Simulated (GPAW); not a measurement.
Ge:

```
CELL_PARAMETERS angstrom
3.99759 0.00000 0.00000
-1.99879 3.46201 0.00000
0.00000 0.00000 6.59938
ATOMIC_POSITIONS crystal
Ge 0.33333 0.66667 0.93710
Ge 0.66667 0.33333 0.43710
Ge 0.33333 0.66667 0.56290
Ge 0.66667 0.33333 0.06290
```

This isn't the form of Ge at room conditions, which is diamond.

| Quantity | Value |
| --- | --- |
| Program | GPAW 26.7.0 |
| Task | relaxation of cell and atoms |
| Functional | RPBE |
| Potentials or basis | the program's PAW data sets (release 1.2.1) made for this functional |
| Cutoff | 600 eV |
| Basis | pw |
| k mesh | 6 × 6 × 3 |
| Occupations | fermi-dirac, width 0.05 eV |
| Spin | no spin polarisation |

At the start: pressure 5.0 GPa; volume 22.83 Å³/atom.

How do energy, volume and symmetry change on relaxing?

Over 5 steps the energy falls by 28.1 meV/atom and the volume is 24.69 Å³/atom (+8.1 %); space group P6_3/mmc (No. 194, to 0.05 Å).

Step by step:
```tsv
step	energy change (eV)	largest force (eV/Å)	pressure (GPa)	volume (Å³)
1	0.0000	0.0232	5.02	91.33
2	-0.0210	0.0146	4.48	92.04
3	-0.1119	0.0651	0.09	98.56
4	-0.1121	0.0461	0.02	98.69
5	-0.1123	0.0074	-0.03	98.77
```

Final structure:
```cif
data_structure
_symmetry_space_group_name_H-M 'P 1'
_symmetry_Int_Tables_number 1
_cell_length_a 4.1068
_cell_length_b 4.1068
_cell_length_c 6.7622
_cell_angle_alpha 90.000
_cell_angle_beta 90.000
_cell_angle_gamma 120.000
_cell_volume 98.77
loop_
_atom_site_label
_atom_site_type_symbol
_atom_site_fract_x
_atom_site_fract_y
_atom_site_fract_z
_atom_site_occupancy
Ge1 Ge 0.33333 0.66667 0.93717 1
Ge2 Ge 0.66667 0.33333 0.43717 1
Ge3 Ge 0.33333 0.66667 0.56283 1
Ge4 Ge 0.66667 0.33333 0.06283 1
```

Caveat: the real-space grid changes only in steps as the cell moves.

Cost: the RPBE cell relaxation behind this (4 atoms in its input) took 60 s on one thread of Arm Neoverse V2. The host was shared with other jobs, which can slow a run.
